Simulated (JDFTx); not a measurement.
# BaO2 (I4/mmm) in JDFTx: equation of state

How stiff is BaO2 in PBEsol, and what volume does it want? The cell is scaled to several volumes.

Program: JDFTx 1.7.0 (patched build). These are calculated values, not measurements. Logs are shortened: lines on timing, memory, paths and dates and some standing lists are left out, and cuts for length are marked. The log counts tension as positive stress, the text compression.

### 1 The crystal as given

It takes space group I4/mmm (No. 139, tetragonal). The conventional cell has a = 3.802 Å, b = 3.802 Å, c = 6.779 Å, α = 90.00°, β = 90.00°, γ = 90.00°. Ba (site symmetry 4/mmm) has 10 O at 2.65 to 2.79 Å as nearest neighbours. O (site symmetry 4mm) is surrounded by 1 O at 1.48 Å.

### 2 Equation of state, PBEsol, 15.35 Å³/atom (volume scaled by 0.94)

Input file BaO2.in:

```
lattice \
   -3.5186648953     3.5186648953     3.5186648953 \
    3.5186648953    -3.5186648953     3.5186648953 \
    6.2741008681     6.2741008681    -6.2741008681
coords-type Lattice
ion Ba     0.0000000000     0.0000000000     0.0000000000 1
ion O      0.6093000000     0.6093000000     0.0000000000 1
ion O      0.3907000000     0.3907000000     0.0000000000 1

ion-species pseudo/Ba.upf
ion-species pseudo/O.upf
elec-cutoff 42 336
elec-ex-corr gga-PBEsol
kpoint-folding 10 10 10
elec-smearing Fermi 0.0018374661
elec-n-bands 17
electronic-SCF nIterations 100 energyDiffThreshold 1e-09
electronic-minimize nIterations 30 energyDiffThreshold 1e-7
forces-output-coords Cartesian

dump-name run.$VAR
dump End Ecomponents EigStats BandEigs Kpoints Forces Stress
```

Potentials or basis: PseudoDojo-SR-PBEsol-0.4.1-standard with smoothed tails.

The run is started by

```sh
jdftx -c 1 -i BaO2.in -o BaO2.out
```

The log of the run:

```text
*************** JDFTx 1.7.0 (patched build) ***************

Input parsed successfully to the following command list (including defaults):
[... the input with its defaults ...]

---------- Setting up symmetries ----------

Non-trivial transmission matrix:
[   1   0   0  ]
[   0   1   0  ]
[   1   1   1  ]
with reduced lattice vectors:
[      0.000000      7.037330      3.518665  ]
[      7.037330      0.000000      3.518665  ]
[      0.000000      0.000000     -6.274101  ]

Found 16 point-group symmetries of the bravais lattice
Found 16 space-group symmetries with basis
Applied RMS atom displacement 0 bohrs to make symmetries exact.

---------- Initializing the Grid ----------
R =
[     -3.51866      3.51866      3.51866  ]
[      3.51866     -3.51866      3.51866  ]
[       6.2741       6.2741      -6.2741  ]
unit cell volume = 310.719
G =
[ -2.68387e-17   0.892837   0.500724  ]
[   0.892837 -2.68387e-17   0.500724  ]
[   0.892837   0.892837 -1.15338e-17  ]
Minimum fftbox size, Smin = [  68  68  68  ]
Chosen fftbox size, S = [  70  70  70  ]

---------- Initializing tighter grid for wavefunction operations ----------
R =
[     -3.51866      3.51866      3.51866  ]
[      3.51866     -3.51866      3.51866  ]
[       6.2741       6.2741      -6.2741  ]
unit cell volume = 310.719
G =
[ -2.68387e-17   0.892837   0.500724  ]
[   0.892837 -2.68387e-17   0.500724  ]
[   0.892837   0.892837 -1.15338e-17  ]
Minimum fftbox size, Smin = [  48  48  48  ]
Chosen fftbox size, S = [  48  48  48  ]

---------- Exchange Correlation functional ----------
Initalized PBEsol GGA exchange.
Initalized PBEsol GGA correlation.

---------- Setting up pseudopotentials ----------
Width of ionic core gaussian charges (only for fluid interactions / plotting) set to 0

Reading pseudopotential file 'pseudo/Ba.upf':
  'Ba' pseudopotential, 'PBESOL' functional
  Generated using ONCVPSP code by D. R. Hamann
  10 valence electrons, 3 orbitals, 6 projectors, 1001 radial grid points, with lMax = 2
    5S    l: 0   occupation:  2.0   eigenvalue: -1.238581
    5P    l: 1   occupation:  6.0   eigenvalue: -0.688736
    6S    l: 0   occupation:  2.0   eigenvalue: -0.119319
  Core radius for overlap checks: 2.08 bohrs.

Reading pseudopotential file 'pseudo/O.upf':
  'O' pseudopotential, 'PBESOL' functional
  Generated using ONCVPSP code by D. R. Hamann
  6 valence electrons, 2 orbitals, 5 projectors, 936 radial grid points, with lMax = 2
    2S    l: 0   occupation:  2.0   eigenvalue: -0.874950
    2P    l: 1   occupation:  4.0   eigenvalue: -0.329796
  Core radius for overlap checks: 1.39 bohrs.

Initialized 2 species with 3 total atoms.

Folded 1 k-points by 10x10x10 to 1000 k-points.

---------- Setting up k-points, bands, fillings ----------
Reduced to 102 k-points under symmetry.
Computing the number of bands and number of electrons
Calculating initial fillings.
nElectrons:  22.000000   nBands: 17   nStates: 102

----- Setting up reduced wavefunction bases (one per k-point) -----
average nbasis = 4039.611 , ideal nbasis = 4039.571

---------- Setting up ewald sum ----------
Optimum gaussian width for ewald sums = 2.248912 bohr.
Real space sum over 1573 unit cells with max indices [  5  5  6  ]
Reciprocal space sum over 3375 terms with max indices [  7  7  7  ]

---------- Allocating electronic variables ----------
Initializing wave functions:  linear combination of atomic orbitals
Note: number of bands (17) exceeds available atomic orbitals (13)
Ba pseudo-atom occupations:   s ( 2 2 )  p ( 6 )
O pseudo-atom occupations:   s ( 2 )  p ( 4 )
	FillingsUpdate:  mu: +0.590790702  nElectrons: 22.000000
LCAOMinimize: Iter:   0  F: -57.4793775081475218  |grad|_K:  2.964e-03  alpha:  1.000e+00
	FillingsUpdate:  mu: +0.530751689  nElectrons: 22.000000
LCAOMinimize: Iter:   1  F: -57.5642999362345549  |grad|_K:  6.656e-04  alpha:  4.717e-01  linmin: -3.273e-01  cgtest:  7.748e-01
LCAOMinimize: Encountered beta<0, resetting CG.
[... 8 lines of inner loops ...]
LCAOMinimize: Iter:   5  F: -57.5682152135129499  |grad|_K:  8.529e-07  alpha:  7.092e-01  linmin:  1.128e-03  cgtest: -1.120e-02
	FillingsUpdate:  mu: +0.519797884  nElectrons: 22.000000
LCAOMinimize: Iter:   6  F: -57.5682152233896502  |grad|_K:  3.448e-08  alpha:  9.215e-01  linmin: -8.853e-05  cgtest:  1.345e-02
LCAOMinimize: Converged (|Delta F|<1.000000e-06 for 2 iters).

-------- Electronic minimization -----------
Will mix electronic density at each iteration.
	FillingsUpdate:  mu: +0.519797884  nElectrons: 22.000000
	FillingsUpdate:  mu: +0.429848534  nElectrons: 22.000000
SCF: Cycle:  0   F: -57.623519517352989   dF: -5.530e-02   |Residual|: 3.448e-01   |deigs|: 1.789e-01
	FillingsUpdate:  mu: +0.384609955  nElectrons: 22.000000
SCF: Cycle:  1   F: -57.741530767107641   dF: -1.180e-01   |Residual|: 4.939e-02   |deigs|: 5.176e-02
	FillingsUpdate:  mu: +0.388341833  nElectrons: 22.000000
SCF: Cycle:  2   F: -57.743536408146994   dF: -2.006e-03   |Residual|: 2.002e-02   |deigs|: 5.924e-03
	FillingsUpdate:  mu: +0.389581061  nElectrons: 22.000000
SCF: Cycle:  3   F: -57.743690282093908   dF: -1.539e-04   |Residual|: 6.977e-03   |deigs|: 2.016e-03
	FillingsUpdate:  mu: +0.389073806  nElectrons: 22.000000
SCF: Cycle:  4   F: -57.743706787795453   dF: -1.651e-05   |Residual|: 2.808e-03   |deigs|: 9.670e-04
	FillingsUpdate:  mu: +0.389456029  nElectrons: 22.000000
SCF: Cycle:  5   F: -57.743712331236267   dF: -5.543e-06   |Residual|: 5.747e-04   |deigs|: 5.105e-04
	FillingsUpdate:  mu: +0.389543095  nElectrons: 22.000000
SCF: Cycle:  6   F: -57.743712380322606   dF: -4.909e-08   |Residual|: 4.839e-04   |deigs|: 2.038e-04
	FillingsUpdate:  mu: +0.389505388  nElectrons: 22.000000
SCF: Cycle:  7   F: -57.743712573525848   dF: -1.932e-07   |Residual|: 1.281e-04   |deigs|: 7.936e-04
	FillingsUpdate:  mu: +0.389490574  nElectrons: 22.000000
SCF: Cycle:  8   F: -57.743712579781409   dF: -6.256e-09   |Residual|: 8.665e-05   |deigs|: 2.836e-04
	FillingsUpdate:  mu: +0.389497994  nElectrons: 22.000000
SCF: Cycle:  9   F: -57.743712587767327   dF: -7.986e-09   |Residual|: 3.397e-05   |deigs|: 9.314e-05
	FillingsUpdate:  mu: +0.389501057  nElectrons: 22.000000
SCF: Cycle: 10   F: -57.743712589110856   dF: -1.344e-09   |Residual|: 5.292e-06   |deigs|: 5.142e-05
	FillingsUpdate:  mu: +0.389501340  nElectrons: 22.000000
SCF: Cycle: 11   F: -57.743712589229389   dF: -1.185e-10   |Residual|: 1.856e-06   |deigs|: 4.179e-05
	FillingsUpdate:  mu: +0.389501765  nElectrons: 22.000000
SCF: Cycle: 12   F: -57.743712589261236   dF: -3.185e-11   |Residual|: 2.595e-06   |deigs|: 5.442e-05
SCF: Converged (|Delta E|<1.000000e-09 for 2 iters).

Setting wave functions to eigenvectors of Hamiltonian

# Stress tensor in Cartesian coordinates [Eh/a0^3]:
[ -0.000159854            0            0  ]
[            0 -0.000159854            0  ]
[            0            0 -0.000215816  ]

# Ionic positions in lattice coordinates:
ion Ba   0.000000000000000   0.000000000000000   0.000000000000000 1
ion O   0.609300000000000   0.609300000000000   0.000000000000000 1
ion O   0.390700000000000   0.390700000000000   0.000000000000000 1

# Forces in Cartesian coordinates:
force Ba  -0.000000000000000  -0.000000000000000  -0.000000000000000 1
force O  -0.000000000000000   0.000000000000000   0.006290147223642 1
force O   0.000000000000001   0.000000000000000  -0.006290147223642 1

# Energy components:
   Eewald =      -48.3440207604236107
       EH =       11.9792524912941794
     Eloc =      -36.7965479745682416
      Enl =       -1.5057366537632921
      Exc =      -14.9334475776733040
 Exc_core =        3.3678775094027880
       KE =       28.4889103764743510
-------------------------------------
     Etot =      -57.7437125892571288
       TS =        0.0000000000041101
-------------------------------------
        F =      -57.7437125892612357

IonicMinimize: Iter:   0  F: -57.743712589261236  |grad|_K:  2.965e-03
IonicMinimize: None of the convergence criteria satisfied after 0 iterations.

#--- Lowdin population analysis ---
# oxidation-state Ba +1.788
# oxidation-state O -0.723 -0.723

Dumping 'run.eigStats' ...
	eMin: -0.613165 at state 0 ( [ +0.000000 +0.000000 +0.000000 ] spin 0 )
	HOMO: +0.351403 at state 101 ( [ +0.500000 +0.500000 +0.500000 ] spin 0 )
	mu  : +0.389502
	LUMO: +0.422125 at state 101 ( [ +0.500000 +0.500000 +0.500000 ] spin 0 )
	eMax: +0.787111 at state 70 ( [ +0.200000 +0.200000 +0.300000 ] spin 0 )
	HOMO-LUMO gap: +0.070721
	Optical gap  : +0.070721 at state 101 ( [ +0.500000 +0.500000 +0.500000 ] spin 0 )
Done!
[note: the Lowdin charges miss the electrons that lie outside the files' atomic orbitals]
[note: mu as printed may lie anywhere between the filled and the empty levels]
```

Wall time 3 min (1 thread of Intel Xeon 6975P-C (Granite Rapids), shared host); peak memory 0.46 GiB.

What came out:

| Item | Value |
| --- | --- |
| Free energy | -1571.2865 eV |
| Pressure | 5.3 GPa |
| Largest force | 0.323 eV/Å |
| Band gap on the k mesh | 1.92 eV, direct |

Caveat: this release of the barium file is off; spin-orbit coupling is left out, which moves the levels of the heavy elements.

### 3 Equation of state, PBEsol, 15.67 Å³/atom (volume scaled by 0.96)

BaO2.in, as its differences from that of step 2:

```diff
@@ -1,5 +1,5 @@
 lattice \
-   -3.5186648953     3.5186648953     3.5186648953 \
-    3.5186648953    -3.5186648953     3.5186648953 \
-    6.2741008681     6.2741008681    -6.2741008681
+   -3.5434450422     3.5434450422     3.5434450422 \
+    3.5434450422    -3.5434450422     3.5434450422 \
+    6.3182861327     6.3182861327    -6.3182861327
 coords-type Lattice
```

Potentials or basis: PseudoDojo-SR-PBEsol-0.4.1-standard with smoothed tails.

The run is started by

```sh
jdftx -c 1 -i BaO2.in -o BaO2.out
```

Run time: 3.2 min. Hardware: 1 thread of Intel Xeon 6975P-C (Granite Rapids), shared host; peak memory 0.46 GiB.

The run converged. Its results:

- Free energy: -1571.3116 eV
- Pressure: 3.0 GPa
- Largest force: 0.122 eV/Å
- Band gap on the k mesh: 1.97 eV, direct

Caveat: this release of the barium file is off; spin-orbit coupling is left out, which moves the levels of the heavy elements.

### 4 Equation of state, PBEsol, 16.00 Å³/atom (volume scaled by 0.98)

BaO2.in, as its differences from that of step 3:

```diff
@@ -1,5 +1,5 @@
 lattice \
-   -3.5434450422     3.5434450422     3.5434450422 \
-    3.5434450422    -3.5434450422     3.5434450422 \
-    6.3182861327     6.3182861327    -6.3182861327
+   -3.5678833663     3.5678833663     3.5678833663 \
+    3.5678833663    -3.5678833663     3.5678833663 \
+    6.3618618968     6.3618618968    -6.3618618968
 coords-type Lattice
```

The run is started by

```sh
jdftx -c 1 -i BaO2.in -o BaO2.out
```

Wall time 3.2 min (1 thread of Intel Xeon 6975P-C (Granite Rapids), shared host); peak memory 0.47 GiB.

The run converged. Its results:

```yaml
Free_energy: -1571.3236 eV
Pressure: 0.9 GPa
Largest_force: 0.067 eV/Å
Band_gap_on_the_k_mesh: 2.01 eV, direct
```

Caveat: this release of the barium file is off; spin-orbit coupling is left out, which moves the levels of the heavy elements.

### 5 Equation of state, PBEsol, 16.33 Å³/atom

BaO2.in, as its differences from that of step 4:

```diff
@@ -1,5 +1,5 @@
 lattice \
-   -3.5678833663     3.5678833663     3.5678833663 \
-    3.5678833663    -3.5678833663     3.5678833663 \
-    6.3618618968     6.3618618968    -6.3618618968
+   -3.5919914177     3.5919914177     3.5919914177 \
+    3.5919914177    -3.5919914177     3.5919914177 \
+    6.4048487542     6.4048487542    -6.4048487542
 coords-type Lattice
```

Potentials or basis: PseudoDojo-SR-PBEsol-0.4.1-standard with smoothed tails.

The run is started by

```sh
jdftx -c 1 -i BaO2.in -o BaO2.out
```

The log of the run:

```text
*************** JDFTx 1.7.0 (patched build) ***************

Input parsed successfully to the following command list (including defaults):
[... the input with its defaults ...]

---------- Setting up symmetries ----------

Non-trivial transmission matrix:
[   1   0   0  ]
[   0   1   0  ]
[   1   1   1  ]
with reduced lattice vectors:
[      0.000000      7.183983      3.591991  ]
[      7.183983      0.000000      3.591991  ]
[      0.000000      0.000000     -6.404849  ]

Found 16 point-group symmetries of the bravais lattice
Found 16 space-group symmetries with basis
Applied RMS atom displacement 0 bohrs to make symmetries exact.

---------- Initializing the Grid ----------
R =
[     -3.59199      3.59199      3.59199  ]
[      3.59199     -3.59199      3.59199  ]
[      6.40485      6.40485     -6.40485  ]
unit cell volume = 330.552
G =
[ 2.82613e-17    0.87461   0.490502  ]
[    0.87461 2.82613e-17   0.490502  ]
[    0.87461    0.87461 5.99905e-18  ]
Minimum fftbox size, Smin = [  68  68  68  ]
[... 110 lines left out ...]

# Ionic positions in lattice coordinates:
ion Ba   0.000000000000000   0.000000000000000   0.000000000000000 1
ion O   0.609300000000000   0.609300000000000   0.000000000000000 1
ion O   0.390700000000000   0.390700000000000   0.000000000000000 1

# Forces in Cartesian coordinates:
force Ba  -0.000000000000000  -0.000000000000000   0.000000000000000 1
force O   0.000000000000001   0.000000000000001  -0.004770596671353 1
force O  -0.000000000000000  -0.000000000000001   0.004770596671353 1

# Energy components:
   Eewald =      -47.3571311754170665
       EH =       12.3623341072395707
     Eloc =      -38.0829515699451662
      Enl =       -1.4763451421319931
      Exc =      -14.8815352287773131
 Exc_core =        3.3678773536166231
       KE =       28.3226723072998539
-------------------------------------
     Etot =      -57.7450793481154960
       TS =        0.0000000000014167
-------------------------------------
        F =      -57.7450793481169100

IonicMinimize: Iter:   0  F: -57.745079348116910  |grad|_K:  2.249e-03
IonicMinimize: None of the convergence criteria satisfied after 0 iterations.

#--- Lowdin population analysis ---
# oxidation-state Ba +1.781
# oxidation-state O -0.724 -0.724

Dumping 'run.eigStats' ...
	eMin: -0.643762 at state 0 ( [ +0.000000 +0.000000 +0.000000 ] spin 0 )
	HOMO: +0.322179 at state 101 ( [ +0.500000 +0.500000 +0.500000 ] spin 0 )
	mu  : +0.362558
	LUMO: +0.397292 at state 101 ( [ +0.500000 +0.500000 +0.500000 ] spin 0 )
	eMax: +0.701521 at state 45 ( [ +0.100000 +0.400000 +0.100000 ] spin 0 )
	HOMO-LUMO gap: +0.075113
	Optical gap  : +0.075113 at state 101 ( [ +0.500000 +0.500000 +0.500000 ] spin 0 )
Done!
[note: the Lowdin charges miss the electrons that lie outside the files' atomic orbitals]
[note: mu as printed may lie anywhere between the filled and the empty levels]
```

Run time: 3.4 min. Hardware: 1 thread of Intel Xeon 6975P-C (Granite Rapids), shared host; peak memory 0.47 GiB.

Results:

```
Free energy            : -1571.3237 eV
Pressure               : -0.9 GPa
Largest force          : 0.245 eV/Å
Band gap on the k mesh : 2.04 eV, direct
```

Caveat: this release of the barium file is off; spin-orbit coupling is left out, which moves the levels of the heavy elements.

### 6 Equation of state, PBEsol, 16.65 Å³/atom (volume scaled by 1.02)

BaO2.in, as its differences from that of step 5:

```diff
@@ -1,5 +1,5 @@
 lattice \
-   -3.5919914177     3.5919914177     3.5919914177 \
-    3.5919914177    -3.5919914177     3.5919914177 \
-    6.4048487542     6.4048487542    -6.4048487542
+   -3.6157801335     3.6157801335     3.6157801335 \
+    3.6157801335    -3.6157801335     3.6157801335 \
+    6.4472662072     6.4472662072    -6.4472662072
 coords-type Lattice
```

Potentials or basis: PseudoDojo-SR-PBEsol-0.4.1-standard with smoothed tails.

The run is started by

```sh
jdftx -c 1 -i BaO2.in -o BaO2.out
```

Wall time 4.5 min (1 thread of Intel Xeon 6975P-C (Granite Rapids), shared host); peak memory 0.49 GiB.

Results (log left out):

| Item | Value |
| --- | --- |
| Free energy | -1571.3132 eV |
| Pressure | -2.5 GPa |
| Largest force | 0.412 eV/Å |
| Band gap on the k mesh | 2.08 eV, direct |

Caveat: this release of the barium file is off; spin-orbit coupling is left out, which moves the levels of the heavy elements.

### 7 Equation of state, PBEsol, 16.98 Å³/atom (volume scaled by 1.04)

BaO2.in, as its differences from that of step 6:

```diff
@@ -1,5 +1,5 @@
 lattice \
-   -3.6157801335     3.6157801335     3.6157801335 \
-    3.6157801335    -3.6157801335     3.6157801335 \
-    6.4472662072     6.4472662072    -6.4472662072
+   -3.6392598833     3.6392598833     3.6392598833 \
+    3.6392598833    -3.6392598833     3.6392598833 \
+    6.4891327454     6.4891327454    -6.4891327454
 coords-type Lattice
```

The run is started by

```sh
jdftx -c 1 -i BaO2.in -o BaO2.out
```

It took 4.6 min on 1 thread of Intel Xeon 6975P-C (Granite Rapids), shared host; peak memory 0.5 GiB.

It converged, with:

```
Free energy            : -1571.2933 eV
Pressure               : -4.0 GPa
Largest force          : 0.568 eV/Å
Band gap on the k mesh : 2.11 eV, direct
```

Caveat: this release of the barium file is off; spin-orbit coupling is left out, which moves the levels of the heavy elements.

### 8 Equation of state, PBEsol, 17.31 Å³/atom (volume scaled by 1.06)

BaO2.in, as its differences from that of step 7:

```diff
@@ -1,5 +1,5 @@
 lattice \
-   -3.6392598833     3.6392598833     3.6392598833 \
-    3.6392598833    -3.6392598833     3.6392598833 \
-    6.4891327454     6.4891327454    -6.4891327454
+   -3.6624405076     3.6624405076     3.6624405076 \
+    3.6624405076    -3.6624405076     3.6624405076 \
+    6.5304659154     6.5304659154    -6.5304659154
 coords-type Lattice
```

The run is started by

```sh
jdftx -c 1 -i BaO2.in -o BaO2.out
```

Wall time 5.1 min (1 thread of Intel Xeon 6975P-C (Granite Rapids), shared host); peak memory 0.5 GiB.

The run converged. Its results:

| Quantity | Value |
| --- | --- |
| Free energy | -1571.2649 eV |
| Pressure | -5.3 GPa |
| Largest force | 0.715 eV/Å |
| Band gap on the k mesh | 2.14 eV, direct |

Caveat: this release of the barium file is off; spin-orbit coupling is left out, which moves the levels of the heavy elements.

### 9 Equation of state, PBEsol

Potentials or basis: PseudoDojo-SR-PBEsol-0.4.1-standard with smoothed tails.

No new run: the results of the series are fitted here.

What came out:

```yaml
Equilibrium_volume: "16.17 Å³/atom (rough: see the caveat)"
Bulk_modulus_at_fixed_shape_and_positions: 90 GPa (rough)
```

Energy against volume, from the lowest point:
```
volume (Å³/atom)  energy (meV/atom)
          15.348              12.40
          15.674               4.00
          16.001               0.03
          16.328               0.00
          16.654               3.49
          16.981              10.13
          17.307              19.58
```

Caveat: this release of the barium file is off; the cell was scaled at fixed shape and fractional positions, which overstates the stiffness of a crystal with free parameters, most of all of layers and chains; the fit is rough or its minimum lies at the end of the range.
